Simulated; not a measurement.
Input and command of a plane-wave DFT calculation:

```yaml
crystal:
  lattice:
    - [-9.076637343, 0.0, 6.4307108725]
    - [0.0, 9.076637343, -6.4307108725]
    - [0.0, -9.076637343, -6.4307108725]
  atoms:
    - { symbol: Al, position: [0.0005737678, -0.0074154424, 0.9896464159] }
    - { symbol: Al, position: [0.0005695982, 0.4899128243, 0.4921967631] }
    - { symbol: Al, position: [0.0005732535, 0.7503833949, 0.2501108212] }
    - { symbol: Al, position: [0.498016645, 0.5083951365, 0.0079924544] }
    - { symbol: Al, position: [0.5005633647, 0.7504173025, 0.7500291509] }
    - { symbol: Al, position: [0.5005548785, 0.2504736041, 0.250067614] }
    - { symbol: Al, position: [0.5031878196, 0.0109349191, 0.5105580082] }
    - { symbol: In, position: [0.2554266782, 0.7395505685, 0.0024181135] }
    - { symbol: In, position: [0.2553999052, 0.5027601286, 0.2390089594] }
    - { symbol: In, position: [0.2371682567, -0.0019663827, 0.7525312767] }
    - { symbol: In, position: [0.2371498321, 0.2529034869, 0.4976822708] }
    - { symbol: In, position: [0.763829026, 0.0162673562, 0.2610086224] }
    - { symbol: In, position: [0.7455862206, 0.2479014295, -0.0158659694] }
    - { symbol: In, position: [0.7638425509, 0.7613710824, 0.5159022281] }
    - { symbol: In, position: [0.7455968155, 0.4845591334, 0.7474604145] }
    - { symbol: Sb, position: [0.0004803751, 0.7527762021, 0.0057694352] }
    - { symbol: Sb, position: [0.0005264754, 0.5060479922, 0.2524325961] }
    - { symbol: Sb, position: [0.0004922673, 0.0354992613, 0.7652403699], spin: 0.5 }
    - { symbol: Sb, position: [0.000497707, 0.2655594908, 0.5352296227], spin: 0.5 }
    - { symbol: Sb, position: [0.5009332254, 0.0088913166, 0.2606621703] }
    - { symbol: Sb, position: [0.500051466, 0.260617653, 0.0080332841] }
    - { symbol: Sb, position: [0.5009022658, 0.7609832046, 0.5084148512] }
    - { symbol: Sb, position: [0.5000938069, 0.5084065742, 0.7602133118] }
    - { symbol: Sb, position: [0.2483849395, 0.7398200397, 0.7398483859] }
    - { symbol: Sb, position: [0.2307130767, 0.4654499883, 0.9649222122], spin: 0.5 }
    - { symbol: Sb, position: [0.2472726096, 0.9947158592, 0.4943565353] }
    - { symbol: Sb, position: [0.2483978271, 0.2402891116, 0.2394912251] }
    - { symbol: Sb, position: [0.7526949682, 0.9924350377, 0.9916262228] }
    - { symbol: Sb, position: [0.7705305324, 0.2352897649, 0.7348555182], spin: 0.5 }
    - { symbol: Sb, position: [0.75391218, 0.7480609091, 0.2477021983] }
    - { symbol: Sb, position: [0.7527493903, 0.4920206085, 0.4920272191] }
  host:
    lattice:
      - [4.5383186715, 0.0, 0.0]
      - [0.0, 4.5383186715, 0.0]
      - [0.0, 0.0, 6.4307108725]
    atoms:
      - { symbol: Al, position: [0.0, 0.0, 0.0] }
      - { symbol: In, position: [0.5, 0.5, 0.5] }
      - { symbol: Sb, position: [0.0, 0.5, 0.2323865338] }
      - { symbol: Sb, position: [0.5, 0.0, 0.7676134662] }
total_charge: -3
basis:
  ecutwfc: 420
  xc_grid: 2
kpoints:
  mp_grid: { grid: [2, 2, 2], shift: [0.5, 0.5, 0.5] }
hamiltonian:
  xc: pbe
scf:
  occupations: { method: gaussian, width: 0.02 }
output:
  forces: true
  stress: false
  eigenvalues: true
  populations: true
  charged_corrections:
    defect_position: [0.0, 0.25, 0.75]
    epsilon: [[18.0148, 0.0, 0.0], [0.0, 18.0148, 0.0], [0.0, 0.0, 16.9512]]
  write_density: true
  write_potential: true
  elf: true
  volumetric_format: npy
magnetization:
  spin_polarized: true
relax:
  adjacent_minimum: "off"
  f_tol: 0.025
  max_steps: 45
```

```bash
dft run input.yaml --threads 4 --pin off --max-ram 10240MiB --backend cpu --events-out ev --progress --plain --runs-dir out
```

Processor: Intel(R) Xeon(R) Platinum 8259CL CPU @ 2.50GHz (Skylake/Cascade Lake), 4 threads, on a host shared with other jobs.

Question: Estimate time, memory and problem size.

Answer: About 3.9 min on 4 threads of Intel(R) Xeon(R) Platinum 8259CL CPU @ 2.50GHz (Skylake/Cascade Lake), with other jobs on the host, peak memory 4.7 GiB. It solves 222 bands at 4 k points (the mesh reduced by symmetry) with about 20833 plane waves, in 14 SCF iterations over 2 ionic steps.
